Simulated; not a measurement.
## TiAs: band structure with PBEsol+U

TiAs:

```
As Ti
1.0
     3.65000    0.00000    0.00000
    -1.82500    3.16099    0.00000
     0.00000    0.00000   12.30000
As Ti
4 4
Direct
  0.66667 0.33333 0.25000
  0.33333 0.66667 0.75000
  0.00000 0.00000 0.50000
  0.00000 0.00000 0.00000
  0.66667 0.33333 0.87500
  0.33333 0.66667 0.37500
  0.66667 0.33333 0.62500
  0.33333 0.66667 0.12500
```

| Property | Result |
| --- | --- |
| Program | unnamed code |
| Task | band structure |
| Functional | PBEsol |
| Potentials or basis | built-in PAW |
| Cutoff | 420 eV (not typed: the program's choice for these potentials) |
| k mesh | 8 × 8 × 3 |
| Occupations | fermi-dirac, width 0.05 eV |
| Spin | no spin polarisation |
| Hubbard terms | Ti d U = 6 eV |
| Path | [["G", "M", "K", "G", "A", "L", "H", "A"], ["L", "M"], ["K", "H"]] |
| Points for each segment of the path | 10 |
| Hubbard projectors | ortho-atomic (the default) |
| Double counting | fll (the default) |

```yaml
Pressure: 4.2 GPa
Largest_force: 0.654 eV/Å
Band_gap_on_the_k_mesh: none (metal or under the smearing width)
```

Forces in eV/Å, atoms in the order of the input:
```
As   0.000  0.000  0.000
As   0.000  0.000  0.000
As   0.000  0.000  0.000
As   0.000  0.000  0.000
Ti   0.000  0.000 -0.654
Ti   0.000  0.000 -0.654
Ti   0.000  0.000  0.654
Ti   0.000  0.000  0.654
```

Stress tensor (GPa, compression positive):
```
 7.86  0.00  0.00
 0.00  7.86  0.00
 0.00  0.00 -2.98
```

Levels at the corners of the path, in eV from the Fermi level:
```csv
point,band 52,band 53,band 54,band 55,band 56,band 57
Γ,0.14,0.14,0.15,0.49,0.55,0.55
M,-1.77,-1.69,-0.56,-0.35,0.42,0.81
K,-2.93,-0.40,-0.40,0.20,0.20,1.29
Γ,0.14,0.14,0.15,0.49,0.55,0.55
A,-0.97,-0.21,-0.21,0.75,0.75,1.21
L,-1.98,-1.27,-1.27,0.19,0.19,1.17
H,-2.85,-0.38,-0.38,0.18,0.18,1.35
A,-0.97,-0.21,-0.21,0.75,0.75,1.21
L,-1.98,-1.27,-1.27,0.19,0.19,1.17
M,-1.77,-1.69,-0.56,-0.35,0.42,0.81
K,-2.93,-0.40,-0.40,0.20,0.20,1.29
H,-2.85,-0.38,-0.38,0.18,0.18,1.35
```

Eigenvalues of the final occupation matrices:
| site | spin | trace | eigenvalues |
| --- | --- | --- | --- |
| site 1 | 1 | 1.35 | 0.10 0.10 0.31 0.31 0.54 |
| site 2 | 1 | 1.35 | 0.10 0.10 0.31 0.31 0.54 |
| site 3 | 1 | 1.35 | 0.10 0.10 0.31 0.31 0.54 |
| site 4 | 1 | 1.35 | 0.10 0.10 0.31 0.31 0.54 |

Wall time 11 s on 4 threads of Arm Neoverse V2, on a shared host, peak memory 1.2 GiB.

Caveat: U without spin polarisation on a metal has little footing; the PAW data sets come from PBE, with cores solved anew for the run's functional, which leaves a small shift of forces and pressure; the U is typed as a test and isn't derived for this compound.
